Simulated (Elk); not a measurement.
InTe, 2 atoms in the cell. It takes space group Fm-3m (No. 225, cubic). Conventional cell: a = 5.991 Å, b = 5.991 Å, c = 5.991 Å, α = 90.00°, β = 90.00°, γ = 90.00°. Te (site symmetry m-3m) is surrounded by 6 In at 3.00 Å. In (site symmetry m-3m) has 6 Te at 3.00 Å as nearest neighbours.  The cell isn't the ideal one: volume scaled by 0.92.

| Item | Value |
| --- | --- |
| Program | Elk 11.2.3 (patched build) |
| Task | single point |
| Functional | BHandHLYP |
| Potentials or basis | APW+lo light |
| rgkmax | 7 |
| k mesh | 4 × 4 × 4 |
| Occupations | fermi-dirac, width 0.1 eV |
| Spin | no spin polarisation |
| q mesh | 2 × 2 × 2 |
| tasks | [0, 5] |
| Muffin-tin radii | In 2.6, Te 2.6 bohr |
| gmaxvr | 12 |
| lmaxo | 8 |
| nempty | 4 |
| epspot | 1e-05 |
| epsengy | 0.0001 |
| maxscl | 60 |
| exxq0 | 1 |
| esccut | -1.5 |
| ngridq | 2 × 2 × 2 |

Potentials or basis: APW+lo light.

Run with:

```bash
$ OMP_NUM_THREADS=4 elk
```

Hardware: 4 threads of Arm Neoverse V1 (shared host).

How long does it take, and how much memory?

Wall time 4.8 min on 4 threads of Arm Neoverse V1, with other jobs on the host, peak memory 0.27 GiB. Counts: scf iterations 8, k points 8, basis 145.
